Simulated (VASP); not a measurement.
A run of VASP 6.6.1 is set up as follows.

Contents of INCAR:

```
  ALGO = Fast
  EDIFF = 1E-7
  ENCUT = 520
  GGA = PE
  ISIF = 2
  ISMEAR = 0
  LASPH = T
  LCHARG = T
  LELF = T
  LREAL = F
  LVHAR = T
  LWAVE = F
  NBANDS = 29
  NELM = 100
  PREC = Accurate
  SIGMA = 0.1
```

KPOINTS

```
k-points
0
Gamma
  12 12 4
```

File POSCAR:

```
Al2Ru
1.0
    3.2127076880      0.0000000000      0.0000000000
    0.0000000000      3.2127076880      0.0000000000
    0.0000000000      0.0000000000      8.6439624471
Al Ru
4 2
Direct
    0.5000000000      0.5000000000      0.1581567505
    0.0000000000      0.0000000000      0.3418432495
    0.0000000000      0.0000000000      0.6581567505
    0.5000000000      0.5000000000      0.8418432495
    0.0000000000      0.0000000000      0.0000000000
    0.5000000000      0.5000000000      0.5000000000
```

Potentials or basis: VASP PAW PBE potentials, release 64 (Al, Ru_pv).

The run is started by

```sh
$ cat potpaw_PBE.64/Al/POTCAR potpaw_PBE.64/Ru_pv/POTCAR > POTCAR
$ mpirun -np 1 vasp_std > vasp.out
```

Question: What does it give for the pressure?

Answer: -8.7 GPa.

Question: Predict the band gap on the k mesh.

Answer: None (metal or under the smearing width).

Forces in eV/Å, atoms in the order of the input:
```
Al   0.000  0.000  0.002
Al   0.000  0.000 -0.002
Al   0.000  0.000  0.002
Al   0.000  0.000 -0.002
Ru   0.000  0.000  0.000
Ru   0.000  0.000  0.000
```

The PBE single point behind this (6 atoms in its input) took 75 s of wall time on one MPI rank of Intel Xeon 6975P-C (Granite Rapids). The host was shared, so the time is rough.
